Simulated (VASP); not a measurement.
Input of a VASP 6.6.1 run:

INCAR

```
SYSTEM = SnS
PREC = Accurate
ENCUT = 450
EDIFF = 1E-6
ISMEAR = 0
SIGMA = 0.02
LREAL = .FALSE.
LASPH = .TRUE.
NELM = 80
ALGO = Normal
ISIF = 2
LWAVE = .FALSE.
LCHARG = .FALSE.
GGA = PE
```

The input KPOINTS:

```
regular mesh
0
G
  5 5 5
  0 0 0
```

File POSCAR:

```
SnS
1.0
    0.0000000000      3.2651420000      3.2651420000
    3.2651420000      0.0000000000      3.2651420000
    3.2651420000      3.2651420000      0.0000000000
Sn S
1 1
Direct
    0.0000000000      0.0000000000      0.0000000000
    0.2500000000      0.2500000000      0.2500000000
```

Potentials or basis: VASP PAW PBE potentials, release 64 (Sn_d_GW, S_GW).

Launch:

```bash
$ cat potpaw_PBE.64/Sn_d_GW/POTCAR potpaw_PBE.64/S_GW/POTCAR > POTCAR
$ mpirun -np 1 vasp_std > vasp.out
```

(1) Estimate the band gap on the k mesh.

(2) Estimate the pressure.

Results:

(1) 0.52 eV, indirect (least direct gap 0.87 eV).

(2) -0.1 GPa.

Caveat: spin-orbit coupling is left out, which moves the levels of the heavy elements; an odd mesh through Γ misses points on the zone boundary, where band edges often lie.

Run time: the PBE single point behind this (2 atoms in its input) took 9.2 s of wall time on one MPI rank of AMD EPYC 9R45 (Zen 5). The host was shared, so the time is rough.
